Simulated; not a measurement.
**Stationary points along a deformation path in RbScS2**

Method: DFT PBE, scalar-relativistic, plane waves, PAW. Cutoff 420 eV, Γ-centred 9×9×9 k-points, Gaussian smearing of 0.05 eV. No spin polarisation. Energies are free energies at this smearing, counted from the undisturbed cell; pressure is positive in compression.

Reference structure (as given, not relaxed at this level; it stands at 1.4 GPa):

```
Rb Sc S
1.0
     1.91495    1.10560    7.55200
    -1.91495    1.10560    7.55200
     0.00000   -2.21119    7.55200
Rb Sc S
1 1 2
Direct
  0.00000 0.00000 0.00000
  0.50000 0.50000 0.50000
  0.22811 0.22811 0.22811
  0.77189 0.77189 0.77189
```

At fixed volume and fractional coordinates, lengths along (0.000, 0.000, 1.000) are scaled against those across it; ρ is that ratio over its starting value. V = 23.983 Å³/atom. Δσ is the stress along the axis less the mean stress across it (compression positive).

```csv
ρ,ΔE (meV/atom),Δσ (GPa),space group
0.800,135.7,10.74,R-3m
0.850,76.3,8.77,R-3m
0.920,20.9,5.04,R-3m
0.960,4.7,2.51,R-3m
1.000,0.0,-0.24,R-3m
1.050,9.9,-3.92,R-3m
1.100,37.0,-7.82,R-3m
1.200,139.9,-16.08,R-3m
1.300,302.0,-24.49,R-3m
```

How does the stress give the slope of the energy, and where is the energy stationary?

Along the path d ln(length) is 2/3 d ln ρ on the axis and −1/3 d ln ρ across it, so dE/d ln ρ = −(2/3) V Δσ: the energy falls with ρ where Δσ is positive. Δσ vanishes or changes sign between ρ = 0.960 and 1.000, a minimum (near 1.00 by linear interpolation). Pairs of stationary points between two samples would go unseen, and could change a minimum read from distant neighbours into a maximum.

Integrate that slope from ρ = 1 to 0.850 by the trapezoid rule.

With V/N in Å³ and 1 eV/Å³ = 160.2 GPa the slopes at ρ = 1.000, 0.960, 0.920, 0.850 are 24, -251, -503, -875 meV/atom per unit of ln ρ. The steps add 4.6 + 16.0 + 54.5 = 75.2 meV/atom, against 76.3 from the energies; the trapezoid rule misses the curvature of the slope within each step.

Forces appear on the atoms along this scan, and letting them relax would lower the energy and soften the response. The gap closes along the scan, which can put kinks into the curve.

Cost: 9 of the runs behind this (PBE single point; inputs of 4 atoms) took 5 to 6.1 s of wall time each (median 5.3 s), on one thread (processor not recorded). The program was a development build.
